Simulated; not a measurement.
# Molecular dynamics of Mg₂SnO₄

Input file:

```yaml
accuracy: low
crystal:
  lattice:
    - [0.0, 4.426741, 4.426741]
    - [4.426741, 0.0, 4.426741]
    - [4.426741, 4.426741, 0.0]
  atoms:
    - { symbol: Mg, position: [0.625, 0.625, 0.125] }
    - { symbol: Mg, position: [0.625, 0.625, 0.625] }
    - { symbol: Mg, position: [0.125, 0.625, 0.625] }
    - { symbol: Mg, position: [0.625, 0.125, 0.625] }
    - { symbol: Sn, position: [0.25, 0.25, 0.25] }
    - { symbol: Sn, position: [0.0, 0.0, 0.0] }
    - { symbol: O, position: [0.3827357, 0.851793, 0.3827357] }
    - { symbol: O, position: [0.851793, 0.3827357, 0.3827357] }
    - { symbol: O, position: [0.3827357, 0.3827357, 0.3827357] }
    - { symbol: O, position: [0.8672643, 0.8672643, 0.398207] }
    - { symbol: O, position: [0.3827357, 0.3827357, 0.851793] }
    - { symbol: O, position: [0.8672643, 0.398207, 0.8672643] }
    - { symbol: O, position: [0.398207, 0.8672643, 0.8672643] }
    - { symbol: O, position: [0.8672643, 0.8672643, 0.8672643] }
basis:
  ecutwfc: 420.0
kpoints:
  mp_grid: { grid: [2, 2, 2] }
hamiltonian:
  xc: pbesol
scf:
  occupations: { method: fermi_dirac, width: 0.05 }
  lower_state_search: "off"
md:
  timestep: 1
  n_steps: 120
  ensemble: npt_langevin
  temperature: 500.0
  initial_velocities: maxwell_boltzmann
  seed: 430488
  friction: 0.05
  pressure: 5.0
  fix_cell: [shape]
```

Command:

```bash
$ dft run input.yaml --threads 1 --pin off --max-ram 3072MiB --backend cpu --events-out ev --progress --plain --runs-dir out
```

It starts from an unrelaxed structure (largest force component 0.27 eV/Å).

Output, in part (step lines):

```
md step     0: t =     0.00 fs  T =   464.3 K  F+E_penalty+E_count = -24045.43772104 eV  E_kin = 0.840190 eV  conserved = -24039.40539647 eV  P_inst = -11.5472 GPa  V = 173.4932 Å³  selection 1  (7 SCF iters)
md step     1: t =     1.00 fs  T =   438.4 K  F+E_penalty+E_count = -24045.43760242 eV  E_kin = 0.793356 eV  conserved = -24039.40535427 eV  P_inst = -11.5452 GPa  V = 173.4629 Å³  selection 1  (6 SCF iters)
md step     2: t =     2.00 fs  T =   444.6 K  F+E_penalty+E_count = -24045.44396757 eV  E_kin = 0.804540 eV  conserved = -24039.40547554 eV  P_inst = -11.3933 GPa  V = 173.2696 Å³  selection 1  (6 SCF iters)
md step     3: t =     3.00 fs  T =   450.9 K  F+E_penalty+E_count = -24045.45563270 eV  E_kin = 0.815962 eV  conserved = -24039.40553784 eV  P_inst = -11.1267 GPa  V = 172.9247 Å³  selection 1  (6 SCF iters)
md step     4: t =     4.00 fs  T =   447.4 K  F+E_penalty+E_count = -24045.46854998 eV  E_kin = 0.809690 eV  conserved = -24039.40574382 eV  P_inst = -10.7708 GPa  V = 172.4583 Å³  selection 1  (6 SCF iters)
md step     5: t =     5.00 fs  T =   396.2 K  F+E_penalty+E_count = -24045.48374939 eV  E_kin = 0.716916 eV  conserved = -24039.40582141 eV  P_inst = -10.3435 GPa  V = 171.8369 Å³  selection 1  (5 SCF iters)
md step     6: t =     6.00 fs  T =   460.5 K  F+E_penalty+E_count = -24045.49522499 eV  E_kin = 0.833420 eV  conserved = -24039.40604417 eV  P_inst = -9.7099 GPa  V = 171.1283 Å³  selection 1  (5 SCF iters)
md step     7: t =     7.00 fs  T =   331.1 K  F+E_penalty+E_count = -24045.50422674 eV  E_kin = 0.599236 eV  conserved = -24039.40585887 eV  P_inst = -9.2225 GPa  V = 170.3548 Å³  selection 1  (5 SCF iters)
[... lines left out ...]
```

The steps, from the saved trajectory:

```json
{"time (fs)": "0.0", "T (K)": "464", "potential energy less start (eV)": "0.000", "conserved less start (meV/atom)": "0.00", "P (GPa)": "-11.5", "volume (Å³)": "173.5"}
{"time (fs)": "4.0", "T (K)": "447", "potential energy less start (eV)": "-0.031", "conserved less start (meV/atom)": "-0.02", "P (GPa)": "-10.8", "volume (Å³)": "172.5"}
{"time (fs)": "8.0", "T (K)": "325", "potential energy less start (eV)": "-0.073", "conserved less start (meV/atom)": "-0.04", "P (GPa)": "-8.5", "volume (Å³)": "169.5"}
{"time (fs)": "12.0", "T (K)": "232", "potential energy less start (eV)": "-0.077", "conserved less start (meV/atom)": "-0.04", "P (GPa)": "-4.9", "volume (Å³)": "165.5"}
{"time (fs)": "16.0", "T (K)": "235", "potential energy less start (eV)": "-0.053", "conserved less start (meV/atom)": "-0.02", "P (GPa)": "-0.9", "volume (Å³)": "161.0"}
{"time (fs)": "20.0", "T (K)": "350", "potential energy less start (eV)": "-0.022", "conserved less start (meV/atom)": "-0.07", "P (GPa)": "3.2", "volume (Å³)": "156.8"}
{"time (fs)": "24.0", "T (K)": "505", "potential energy less start (eV)": "0.041", "conserved less start (meV/atom)": "-0.10", "P (GPa)": "7.4", "volume (Å³)": "153.1"}
{"time (fs)": "28.0", "T (K)": "521", "potential energy less start (eV)": "0.154", "conserved less start (meV/atom)": "-0.11", "P (GPa)": "10.8", "volume (Å³)": "150.4"}
{"time (fs)": "32.0", "T (K)": "416", "potential energy less start (eV)": "0.461", "conserved less start (meV/atom)": "-0.01", "P (GPa)": "13.9", "volume (Å³)": "148.5"}
{"time (fs)": "36.0", "T (K)": "436", "potential energy less start (eV)": "0.579", "conserved less start (meV/atom)": "0.00", "P (GPa)": "14.3", "volume (Å³)": "148.2"}
{"time (fs)": "40.0", "T (K)": "622", "potential energy less start (eV)": "0.488", "conserved less start (meV/atom)": "-0.02", "P (GPa)": "12.7", "volume (Å³)": "149.0"}
{"time (fs)": "44.0", "T (K)": "633", "potential energy less start (eV)": "0.394", "conserved less start (meV/atom)": "-0.03", "P (GPa)": "10.6", "volume (Å³)": "150.1"}
{"time (fs)": "48.0", "T (K)": "598", "potential energy less start (eV)": "0.272", "conserved less start (meV/atom)": "-0.05", "P (GPa)": "8.6", "volume (Å³)": "151.3"}
{"time (fs)": "52.0", "T (K)": "400", "potential energy less start (eV)": "0.180", "conserved less start (meV/atom)": "-0.03", "P (GPa)": "6.3", "volume (Å³)": "153.0"}
{"time (fs)": "56.0", "T (K)": "436", "potential energy less start (eV)": "0.071", "conserved less start (meV/atom)": "-0.03", "P (GPa)": "4.7", "volume (Å³)": "154.6"}
{"time (fs)": "60.0", "T (K)": "520", "potential energy less start (eV)": "-0.020", "conserved less start (meV/atom)": "-0.02", "P (GPa)": "4.2", "volume (Å³)": "155.5"}
{"time (fs)": "64.0", "T (K)": "458", "potential energy less start (eV)": "-0.060", "conserved less start (meV/atom)": "0.00", "P (GPa)": "3.3", "volume (Å³)": "156.7"}
{"time (fs)": "68.0", "T (K)": "490", "potential energy less start (eV)": "-0.110", "conserved less start (meV/atom)": "-0.02", "P (GPa)": "2.8", "volume (Å³)": "157.7"}
{"time (fs)": "72.0", "T (K)": "507", "potential energy less start (eV)": "-0.059", "conserved less start (meV/atom)": "-0.02", "P (GPa)": "3.2", "volume (Å³)": "157.7"}
{"time (fs)": "76.0", "T (K)": "390", "potential energy less start (eV)": "0.053", "conserved less start (meV/atom)": "0.01", "P (GPa)": "3.2", "volume (Å³)": "157.8"}
{"time (fs)": "80.0", "T (K)": "334", "potential energy less start (eV)": "0.165", "conserved less start (meV/atom)": "0.02", "P (GPa)": "3.4", "volume (Å³)": "157.8"}
{"time (fs)": "84.0", "T (K)": "330", "potential energy less start (eV)": "0.249", "conserved less start (meV/atom)": "0.00", "P (GPa)": "4.2", "volume (Å³)": "157.2"}
{"time (fs)": "88.0", "T (K)": "403", "potential energy less start (eV)": "0.333", "conserved less start (meV/atom)": "0.00", "P (GPa)": "5.3", "volume (Å³)": "156.2"}
{"time (fs)": "92.0", "T (K)": "539", "potential energy less start (eV)": "0.325", "conserved less start (meV/atom)": "0.00", "P (GPa)": "6.2", "volume (Å³)": "155.3"}
{"time (fs)": "96.0", "T (K)": "605", "potential energy less start (eV)": "0.226", "conserved less start (meV/atom)": "-0.03", "P (GPa)": "6.3", "volume (Å³)": "154.8"}
{"time (fs)": "100.0", "T (K)": "588", "potential energy less start (eV)": "0.139", "conserved less start (meV/atom)": "-0.01", "P (GPa)": "5.9", "volume (Å³)": "154.6"}
{"time (fs)": "104.0", "T (K)": "667", "potential energy less start (eV)": "0.071", "conserved less start (meV/atom)": "-0.04", "P (GPa)": "6.6", "volume (Å³)": "153.9"}
{"time (fs)": "108.0", "T (K)": "675", "potential energy less start (eV)": "0.117", "conserved less start (meV/atom)": "-0.04", "P (GPa)": "7.6", "volume (Å³)": "153.1"}
{"time (fs)": "112.0", "T (K)": "655", "potential energy less start (eV)": "0.236", "conserved less start (meV/atom)": "-0.04", "P (GPa)": "7.4", "volume (Å³)": "153.4"}
{"time (fs)": "116.0", "T (K)": "409", "potential energy less start (eV)": "0.488", "conserved less start (meV/atom)": "0.00", "P (GPa)": "5.9", "volume (Å³)": "154.9"}
{"time (fs)": "120.0", "T (K)": "389", "potential energy less start (eV)": "0.620", "conserved less start (meV/atom)": "0.00", "P (GPa)": "4.0", "volume (Å³)": "156.4"}
```

The run went to its last step. The conserved energy stayed within 0.13 meV per atom of its start (net change 0.0019 meV per atom), so the integration is sound. A run of 0.12 ps of so small a system gives no equilibrium averages. Limits of this set-up: coarse k mesh, low accuracy level. The cell's volume went from 173 to 156 Å³.

Mean squared displacements from the first frame to the last, about the centre of mass, the cell's change included: Mg 0.03 Å², Sn 0.03 Å², O 0.08 Å².

Last frame:

```xyz
14
Lattice="0.0000 4.2768 4.2768 4.2768 0.0000 4.2768 4.2768 4.2768 0.0000" Properties=species:S:1:pos:R:3
Mg 3.189 3.193 5.445
Mg 5.261 5.312 5.481
Mg 5.387 3.356 3.218
Mg 3.108 5.279 3.194
Sn 2.132 2.218 2.192
Sn -0.054 0.091 0.058
O 5.102 3.293 5.388
O 3.136 5.307 5.127
O 3.230 3.226 3.320
O 5.361 5.610 7.406
O 5.189 5.256 3.190
O 5.250 7.345 5.374
O 7.165 5.278 5.565
O 7.425 7.591 7.411
```

The run took 7.8 min on 1 thread of Arm Neoverse V1, on a shared host, peak memory 0.52 GiB.
